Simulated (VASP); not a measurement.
# HgS (F-43m) in VASP: notebook, part 2 of 2

VASP 6.6.1.

## 3. Band structure, PBE, spin-orbit coupling, no magnetisation

Contents of POSCAR:

```
HgS
1.0
    0.0000000000      2.9258500000      2.9258500000
    2.9258500000      0.0000000000      2.9258500000
    2.9258500000      2.9258500000      0.0000000000
Hg S
1 1
Direct
    0.0000000000      0.0000000000      0.0000000000
    0.7500000000      0.7500000000      0.7500000000
```

Contents of INCAR.step1:

```
ALGO = Fast ; EDIFF = 1E-7
ENCUT = 520 ; GGA = PE
GGA_COMPAT = F ; ISIF = 2
ISMEAR = -1 ; LASPH = T
LCHARG = T ; LNONCOLLINEAR = T
LORBIT = 11 ; LREAL = F
LSORBIT = T ; LWAVE = F
MAGMOM = 0 0 0 0 0 0 ; NELM = 60
PREC = Accurate ; SIGMA = 0.05
```

Contents of KPOINTS.step1:

```
k-points
0
Gamma
  6 6 6
```

Contents of INCAR.step2:

```
ALGO = Fast ; EDIFF = 1E-7
ENCUT = 520 ; GGA = PE
GGA_COMPAT = F ; ICHARG = 11
ISIF = 2 ; ISMEAR = 0
LASPH = T ; LCHARG = F
LNONCOLLINEAR = T ; LORBIT = 11
LREAL = F ; LSORBIT = T
LWAVE = F ; MAGMOM = 0 0 0 0 0 0
NELM = 60 ; PREC = Accurate
SIGMA = 0.05
```

Contents of KPOINTS.step2:

```
path GXWKGLUWLK,UX
10
line-mode
reciprocal
 0.0000000000  0.0000000000  0.0000000000  G
 0.5000000000  0.0000000000  0.5000000000  X

 0.5000000000  0.0000000000  0.5000000000  X
 0.5000000000  0.2500000000  0.7500000000  W

 0.5000000000  0.2500000000  0.7500000000  W
 0.3750000000  0.3750000000  0.7500000000  K

 0.3750000000  0.3750000000  0.7500000000  K
 0.0000000000  0.0000000000  0.0000000000  G

 0.0000000000  0.0000000000  0.0000000000  G
 0.5000000000  0.5000000000  0.5000000000  L

 0.5000000000  0.5000000000  0.5000000000  L
 0.6250000000  0.2500000000  0.6250000000  U

 0.6250000000  0.2500000000  0.6250000000  U
 0.5000000000  0.2500000000  0.7500000000  W

 0.5000000000  0.2500000000  0.7500000000  W
 0.5000000000  0.5000000000  0.5000000000  L

 0.5000000000  0.5000000000  0.5000000000  L
 0.3750000000  0.3750000000  0.7500000000  K

 0.6250000000  0.2500000000  0.6250000000  U
 0.5000000000  0.0000000000  0.5000000000  X
```

Potentials or basis: VASP PAW PBE potentials, release 64 (Hg, S).

The run is started by

```sh
> cat potpaw_PBE.64/Hg/POTCAR potpaw_PBE.64/S/POTCAR > POTCAR
> cp INCAR.step1 INCAR
> cp KPOINTS.step1 KPOINTS
> mpirun -np 1 vasp_ncl > vasp.out
> cp INCAR.step2 INCAR
> cp KPOINTS.step2 KPOINTS
> mpirun -np 1 vasp_ncl > vasp.out
```

OUTCAR:

```text
EDIFF = 1E-7
   ENCUT = 520
   GGA = PE
   ICHARG = 11
   ISIF = 2
   ISMEAR = 0
   LASPH = T
   LNONCOLLINEAR = T
   LORBIT = 11
   LREAL = F
   LSORBIT = T
   NELM = 60
   PREC = Accurate

 ion  position               nearest neighbor table
   1  0.000  0.000  0.000-   2 2.53   2 2.53   2 2.53   2 2.53
   2  0.750  0.750  0.750-   1 2.53   1 2.53   1 2.53   1 2.53

  LATTYP: Found a face centered cubic cell.
 ALAT       =     5.8517000000

  Lattice vectors:

 A1 = (   0.0000000000,   2.9258500000,   2.9258500000)
 A2 = (   2.9258500000,   0.0000000000,   2.9258500000)
 A3 = (   2.9258500000,   2.9258500000,   0.0000000000)

Analysis of symmetry for initial positions (statically):
=====================================================================
 Subroutine PRICEL returns:
 Original cell was already a primitive cell.

 Routine SETGRP: Setting up the symmetry group for a
 face centered cubic supercell.

 Subroutine GETGRP returns: Found 24 space group operations
[... 925 lines left out ...]
     0.0000000     0.0000000     0.0000000     0.0000000     0.0000000     0.0000000     0.0000000
     0.0000000     0.0000000     0.0000000     0.0000000     0.0000000     0.0000000     0.0000000
     0.0000000     0.0000000     0.0000000     0.0000000     0.0000000     0.0000000     0.0000000
     0.0000000     0.0000000     0.0000000     0.0000000     0.0000000     0.0000000     0.0000000
     0.0000000     0.0000000     0.0000000     0.0000000     0.0000000     0.0000000     0.0000000
     0.0000000     0.0000000     0.0000000     0.0000000     0.0000000     0.0000000     0.0000000
     0.0000000     0.0000000     0.0000000     0.0000000     0.0000000     0.0000000     0.0000000

 Ion:    2  E_soc:      0.0006216
 l=   1
     0.0000000     0.0001036     0.0001036
     0.0001036     0.0000000     0.0001036
     0.0001036     0.0001036     0.0000000
 l=   2
     0.0000000     0.0000000     0.0000000     0.0000000     0.0000000
     0.0000000     0.0000000     0.0000000     0.0000000     0.0000000
     0.0000000     0.0000000     0.0000000     0.0000000     0.0000000
     0.0000000     0.0000000     0.0000000     0.0000000     0.0000000
     0.0000000     0.0000000     0.0000000     0.0000000     0.0000000
 l=   3
     0.0000000     0.0000000     0.0000000     0.0000000     0.0000000     0.0000000     0.0000000
     0.0000000     0.0000000     0.0000000     0.0000000     0.0000000     0.0000000     0.0000000
     0.0000000     0.0000000     0.0000000     0.0000000     0.0000000     0.0000000     0.0000000
     0.0000000     0.0000000     0.0000000     0.0000000     0.0000000     0.0000000     0.0000000
     0.0000000     0.0000000     0.0000000     0.0000000     0.0000000     0.0000000     0.0000000
     0.0000000     0.0000000     0.0000000     0.0000000     0.0000000     0.0000000     0.0000000
     0.0000000     0.0000000     0.0000000     0.0000000     0.0000000     0.0000000     0.0000000

 total charge

# of ion       s       p       d       tot
------------------------------------------
    1        0.695   0.437   9.379  10.511
    2        1.348   2.307   0.000   3.655
--------------------------------------------------
tot          2.043   2.743   9.379  14.166

 magnetization (x)

# of ion       s       p       d       tot
------------------------------------------
    1        0.000   0.000   0.000   0.000
    2       -0.000   0.000   0.000  -0.000
--------------------------------------------------
tot         -0.000   0.000   0.000   0.000

 magnetization (y)

# of ion       s       p       d       tot
------------------------------------------
    1        0.000   0.000   0.000   0.000
    2        0.000   0.000   0.000   0.000
--------------------------------------------------
tot          0.000   0.000   0.000   0.000

 magnetization (z)

# of ion       s       p       d       tot
------------------------------------------
    1       -0.000   0.000   0.000   0.000
    2        0.000  -0.000   0.000  -0.000
--------------------------------------------------
tot         -0.000   0.000   0.000   0.000
```

OSZICAR.step1:

```text
N       E                     dE             d eps       ncg     rms          rms(c)
DAV:   1     0.129211209864E+03    0.12921E+03   -0.86227E+03  1152   0.127E+03
DAV:   2     0.173653752662E+01   -0.12747E+03   -0.12235E+03  1264   0.310E+02
DAV:   3    -0.514189565718E+01   -0.68784E+01   -0.68176E+01  1354   0.715E+01
DAV:   4    -0.522627182484E+01   -0.84376E-01   -0.84216E-01  1286   0.782E+00
DAV:   5    -0.522753293316E+01   -0.12611E-02   -0.12610E-02  1314   0.991E-01    0.123E+01
RMM:   6    -0.479303810963E+01    0.43449E+00   -0.88220E-01  1145   0.697E+00    0.946E+00
RMM:   7    -0.478436401116E+01    0.86741E-02   -0.20702E-01  1163   0.289E+00    0.323E+00
RMM:   8    -0.478080021668E+01    0.35638E-02   -0.13659E-02  1209   0.106E+00    0.118E+00
RMM:   9    -0.478086803247E+01   -0.67816E-04   -0.26365E-03  1288   0.488E-01    0.277E-01
RMM:  10    -0.478093712417E+01   -0.69092E-04   -0.55253E-04  1322   0.225E-01    0.106E-01
RMM:  11    -0.478099503417E+01   -0.57910E-04   -0.24730E-04  1237   0.129E-01    0.950E-02
RMM:  12    -0.478098142462E+01    0.13610E-04   -0.52667E-05  1286   0.636E-02    0.108E-02
RMM:  13    -0.478098237469E+01   -0.95007E-06   -0.12617E-05  1330   0.325E-02    0.158E-02
RMM:  14    -0.478098271523E+01   -0.34054E-06   -0.24565E-06  1285   0.152E-02    0.720E-03
RMM:  15    -0.478098290686E+01   -0.19163E-06   -0.88344E-07  1261   0.902E-03    0.402E-03
RMM:  16    -0.478098287436E+01    0.32504E-07   -0.27197E-07  1126   0.509E-03
   1 F= -.47809829E+01 E0= -.47805539E+01  d E =-.858024E-03  mag=    -0.0000    -0.0000    -0.0000
```

Caveat: the log is that of the step along the path at fixed density, whose energy, stress, charges and moments have no meaning.

## 4. Band structure, PBE

POSCAR is that of step 3.

Contents of INCAR.step1:

```
SYSTEM = HgS
ALGO = Fast ; EDIFF = 1E-7
ENCUT = 520 ; GGA = PE
ISIF = 2 ; ISMEAR = -1
LASPH = .True. ; LCHARG = .True.
LREAL = .False. ; LWAVE = .False.
MAXMIX = 40 ; NELM = 60
PREC = Accurate ; SIGMA = 0.05
```

Contents of KPOINTS.step1:

```
k-points
0
Gamma
  6 6 6
  0 0 0
```

Contents of INCAR.step2:

```
SYSTEM = HgS
ALGO = Fast ; EDIFF = 1E-7
ENCUT = 520 ; GGA = PE
ICHARG = 11 ; ISIF = 2
ISMEAR = 0 ; LASPH = .True.
LCHARG = .False. ; LREAL = .False.
LWAVE = .False. ; MAXMIX = 40
NELM = 60 ; PREC = Accurate
SIGMA = 0.05
```

Edit KPOINTS.step2 of step 3 so:

```diff
@@ -1,3 +1,3 @@
 path GXWKGLUWLK,UX
-10
+20
 line-mode
```

The run is started by

```sh
> cat potpaw_PBE.64/Hg/POTCAR potpaw_PBE.64/S/POTCAR > POTCAR
> cp INCAR.step1 INCAR
> cp KPOINTS.step1 KPOINTS
> mpirun -np 1 vasp_std > vasp.out
> cp INCAR.step2 INCAR
> cp KPOINTS.step2 KPOINTS
> mpirun -np 1 vasp_std > vasp.out
```

The run converged. Its results:

- Band gap along the path: none (metal or under the smearing width)

Levels at the corners of the path, in eV from the Fermi level:
```csv
point,band 6,band 7,band 8,band 9,band 10,band 11,band 12,band 13
Γ,-6.23,-0.48,-0.04,-0.04,-0.04,5.99,5.99,5.99
X,-5.80,-4.91,-2.38,-2.38,3.19,3.39,8.53,10.22
X,-5.80,-4.91,-2.38,-2.38,3.19,3.39,8.53,10.22
W,-5.46,-5.20,-2.87,-2.37,3.80,5.28,6.74,7.88
W,-5.46,-5.20,-2.87,-2.37,3.80,5.28,6.74,7.88
K,-5.59,-5.15,-2.92,-1.93,3.30,4.69,8.13,8.54
K,-5.59,-5.15,-2.92,-1.93,3.30,4.69,8.13,8.55
Γ,-6.23,-0.48,-0.04,-0.04,-0.04,5.99,5.99,5.99
Γ,-6.23,-0.48,-0.04,-0.04,-0.04,5.99,5.99,5.99
L,-5.83,-5.57,-1.02,-1.02,1.57,6.73,6.73,6.91
L,-5.83,-5.57,-1.02,-1.02,1.57,6.73,6.73,6.91
U,-5.59,-5.15,-2.92,-1.93,3.30,4.69,8.13,8.54
U,-5.59,-5.15,-2.92,-1.93,3.30,4.69,8.13,8.55
W,-5.46,-5.20,-2.87,-2.37,3.80,5.28,6.74,7.88
W,-5.46,-5.20,-2.87,-2.37,3.80,5.28,6.74,7.88
L,-5.83,-5.57,-1.02,-1.02,1.57,6.73,6.73,6.91
L,-5.83,-5.57,-1.02,-1.02,1.57,6.73,6.73,6.91
K,-5.59,-5.15,-2.92,-1.93,3.30,4.69,8.13,8.54
U,-5.59,-5.15,-2.92,-1.93,3.30,4.69,8.13,8.54
X,-5.80,-4.91,-2.38,-2.38,3.19,3.39,8.53,10.22
```

Caveat: the log is that of the step along the path at fixed density, whose energy, stress, charges and moments have no meaning; spin-orbit coupling is left out, which moves the levels of the heavy elements.
